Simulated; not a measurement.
**Bi2Pd: further runs on the relaxed cell**

The task here is to estimate one member of a computed series from the others.

Program: an electronic-structure code. Level of theory: DFT PBEsol, scalar-relativistic, plane waves, PAW. These are calculated values, not measurements.

1 further run of the same task is left out (set aside as unsound or not needed).

### The starting structure

The structure is monoclinic, space group C2/m (No. 12). The conventional cell has a = 12.678 Å, b = 4.252 Å, c = 5.672 Å, α = 90.00°, β = 103.05°, γ = 90.00°. Around Bi (site symmetry m) lie 4 Pd at 2.84 to 3.05 Å. Bi (site symmetry m) is surrounded by 3 Pd at 2.84 to 2.95 Å. Around Pd (site symmetry m) lie 2 Pd at 2.83 Å and 7 Bi at 2.84 to 3.05 Å.

As a file:

```
CELL_PARAMETERS angstrom
6.33884 -2.12585 -0.03032
6.33884 2.12585 -0.03032
-1.25413 0.00000 5.53160
ATOMIC_POSITIONS crystal
Bi 0.15760 0.15760 0.31671
Bi 0.84240 0.84240 0.68329
Bi 0.57261 0.57261 0.79263
Bi 0.42739 0.42739 0.20737
Pd 0.22369 0.22369 0.83255
Pd 0.77631 0.77631 0.16745
```

This cell was relaxed beforehand with the same method: volume 24.82 Å³/atom, gap on the mesh none (metal).

The first run:

The input, input.yaml:

```yaml
crystal:
  lattice:
    - [6.2748038161, -2.1043774783, -0.0300144124]
    - [6.2748038161, 2.1043774783, -0.0300144124]
    - [-1.2414640663, 0.0, 5.4757226196]
  atoms:
    - { symbol: Bi, position: [0.1576048119, 0.1576048119, 0.3167092598] }
    - { symbol: Bi, position: [0.8423951881, 0.8423951881, 0.6832907402] }
    - { symbol: Bi, position: [0.5726119365, 0.5726119365, 0.792629748] }
    - { symbol: Bi, position: [0.4273880635, 0.4273880635, 0.207370252] }
    - { symbol: Pd, position: [0.2236852995, 0.2236852995, 0.8325507676] }
    - { symbol: Pd, position: [0.7763147005, 0.7763147005, 0.1674492324] }
basis:
  ecutwfc: 420
kpoints:
  mp_grid: { grid: [10, 10, 6] }
hamiltonian:
  xc: pbesol
scf:
  occupations: { method: gaussian, width: 0.1 }
output:
  forces: true
  stress: true
  eigenvalues: true
  write_density: true
  write_potential: true
  elf: true
  volumetric_format: npy
relax:
  adjacent_minimum: "off"
  f_tol: 0.01
  max_steps: 30
  cell: { stress_tol: 0.1, fix: [volume] }
```

Started as:

```bash
$ dft run input.yaml --threads 2 --pin off --max-ram 5120MiB --backend cpu --events-out ev --progress --plain --runs-dir out
```

Steps of the session up to this table: Point at V/V0 = 0.97; The cell scaled to 1.03 of its volume; Point at V/V0 = 0.94; Point at V/V0 = 1.06; Point at V/V0 = 0.91; Volume × 1.10; Point at V/V0 = 0.88.

One of the session's tables, all rows but one given; the rest of the session is left out.

It belongs to the step «Energy against volume». 

```
volume (Å³/atom)  energy above the lowest point (meV/atom)  pressure (GPa)
          21.842                                     102.4           12.76
          22.586                                      53.3            8.54
          23.331                                      21.9            5.08
          24.075                                       5.0            2.25
          24.820                                       0.0           -0.01
          25.565                                         ?               ?
          26.309                                      15.6           -3.03
          27.302                                      38.0           -4.12
```

Q: Estimate the row for volume (Å³/atom) = 25.565 from the others.

Worked estimate for «energy above the lowest point (meV/atom)». A straight line through the neighbours (24.820, 0.0) and (26.309, 15.6) gives 0.0 + (15.6 − 0.0) × (25.565 − 24.820) / (26.309 − 24.820) = 7.8; a parabola fitted to 4 rows on both sides gives 4.6.

The run gave: energy above the lowest point (meV/atom): 4.3; pressure (GPa): -1.75. In «energy above the lowest point (meV/atom)» the line misses by +3.5 and the parabola by +0.3.

Wall times with 6 atoms in the input, where recorded: PBEsol fixed-volume relaxation (7 runs), 79 s to 2.2 min each on 2 threads of Intel Xeon 6975P-C (Granite Rapids); PBEsol cell relaxation, 5.4 min on 2 threads of Arm Neoverse V1. Each time covers all that its run computed. The hosts were shared, and the program was a development build.
